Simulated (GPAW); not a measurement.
Input of a GPAW 26.7.0 run:

File run.py:

```python
import numpy as np
from ase.dft.bandgap import bandgap
from ase.io import read, write
from ase.units import GPa
from gpaw import GPAW, PW
from gpaw.spinorbit import soc_eigenstates

atoms = read('POSCAR')

calc = GPAW(mode=PW(600),
            xc='MGGA_X_MS2+GGA_C_REGTPSS',
            kpts={'size': (6, 6, 3), 'gamma': True},
            occupations={'name': 'fermi-dirac', 'width': 0.05},
            nbands=24,
            convergence={'density': 1e-05, 'energy': 1e-05},
            maxiter=150,
            txt='gpaw.txt')
atoms.calc = calc
energy = atoms.get_potential_energy()
forces = atoms.get_forces()
stress = atoms.get_stress()
calc.write('gs.gpw')
write('result.traj', atoms)
print(f'Energy: {energy:.6f} eV')
print('Forces (eV/A):')
print(forces.round(4))
print('Stress (GPa):', (stress / GPa).round(3))
print('Fermi level:', round(calc.get_fermi_level(), 4), 'eV')
print(f'Gap: {bandgap(calc)[0]:.4f} eV, direct: {bandgap(calc, direct=True)[0]:.4f} eV')

path = atoms.cell.bandpath('GMKGALHA,LM,KH', npoints=100, eps=1e-4)
bs_calc = calc.fixed_density(kpts=path, symmetry='off', nbands=38,
                             convergence={'bands': 'CBM+6.0', 'eigenstates': 1e-6}, txt='bands.txt')
bs = bs_calc.band_structure()
bs.write('bs.json')
print(f'Gap on the path: {bandgap(bs_calc)[0]:.4f} eV')

soc = soc_eigenstates(bs_calc, theta=90, phi=45, ignore_xc_potential=True)
np.savetxt('soc_bands.dat', soc.eigenvalues(), fmt='%.4f')
mesh = soc_eigenstates('gs.gpw', theta=90, phi=45, ignore_xc_potential=True)
np.savetxt('soc_mesh.dat', mesh.eigenvalues(), fmt='%.4f')
print('Fermi level with spin-orbit coupling:', round(mesh.fermi_level, 4), 'eV')
```

File POSCAR:

```
HfS2
1.0
    3.6396641800      0.0000000000      0.0000000000
   -1.8198320900      3.1520416411      0.0000000000
    0.0000000000      0.0000000000      6.0555624700
Hf S
1 2
Direct
    0.0000000000      0.0000000000      0.0000000000
    0.3333333333      0.6666666667      0.2360479500
    0.6666666667      0.3333333333      0.7639520500
```

Potentials or basis: GPAW PAW data sets (gpaw-data 1.2.1), pw.

Launch:

```console
$ OMP_NUM_THREADS=1 python run.py
```

Predict the band gap on the k mesh.

1.44 eV, indirect (least direct gap 2.16 eV).

Predict the pressure.

0.1 GPa.

What does it give for the band gap along the path?

1.37 eV, indirect (least direct gap 2.17 eV).

Forces in eV/Å, atoms in the order of the input:
```
Hf   0.000  0.000  0.000
S    0.000  0.000  0.030
S    0.000  0.000 -0.030
```

Caveat: spin-orbit coupling was added after a scalar SCF, so levels and gaps hold it while energy, forces, pressure and moments don't; this program's spin-orbit splittings come out too wide for heavy elements; the PAW data sets were made with another functional, which shifts forces and pressure a little.

**What was measured.**

From “Stress-Tuned Optical Transitions in Layered 1T-MX2 (M= Hf, Zr, Sn; X= S, Se) Crystals”, 2022, arxiv:2210.12074, for a bulk crystal of HfS2: band gap 1.96 eV (indirect).

A measured gap of HfS2 is 1.96 eV (indirect; quoted in “Stress-Tuned Optical Transitions in Layered 1T-MX2 (M= Hf, Zr, Sn; X= S, Se) Crystals”, 2022, arxiv:2210.12074); the calculated 1.37 eV misses it by -0.59 eV. The value is that of MS2, without temperature or zero-point motion. The cell is a database's relaxed one, not the measured one, which moves gaps too.

Timing: the MS2 band structure behind this (3 atoms in its input) took 2.5 min (wall time) on one thread of Intel Xeon 6975P-C (Granite Rapids). The host was shared with other jobs.
